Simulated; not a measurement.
**Si2NiP3: equation of state with PBE**

The system is Si2NiP3.

```
CELL_PARAMETERS angstrom
-1.75380 5.53540 2.64048
1.75380 -5.53540 2.64048
1.75380 5.53540 -2.64048
ATOMIC_POSITIONS crystal
Ni 0.75230 0.25230 0.50000
P 0.67365 0.01149 0.66216
P 0.34933 0.01149 0.33784
P 0.99528 0.99528 0.00000
Si 0.40781 0.24302 0.16479
Si 0.07823 0.24302 0.83521
```

The cell comes from a database or a generator and needn't be the stable form of this composition.

```
Program             : unnamed code
Task                : equation of state
Functional          : PBE
Potentials or basis : built-in PAW
Cutoff              : 420 eV
Density cutoff      : 1680 eV
k mesh              : 9 × 9 × 9
Occupations         : fermi-dirac, width 0.05 eV
Spin                : collinear spin, ferromagnetic start
Starting moments    : [1.0, 0.0, 0.0, 0.0, 0.0, 0.0] μB
```

```json
{"Equilibrium volume": "17.50 Å³/atom", "Bulk modulus at fixed shape and positions": "105 GPa", "Pressure derivative of the bulk modulus": "4.6"}
```

Energy against volume, from the lowest point:
| volume (Å³/atom) | energy (meV/atom) |
| --- | --- |
| 16.064 | 45.53 |
| 16.406 | 25.40 |
| 16.747 | 11.52 |
| 17.089 | 3.25 |
| 17.431 | 0.00 |
| 17.773 | 1.24 |
| 18.115 | 6.51 |

All runs of the series together: 5.6 min on 2 threads of Arm Neoverse V2, with other jobs on the host.

Caveat: the cell was scaled at fixed shape and fractional positions, which overstates the stiffness of a crystal with free parameters, most of all of layers and chains.
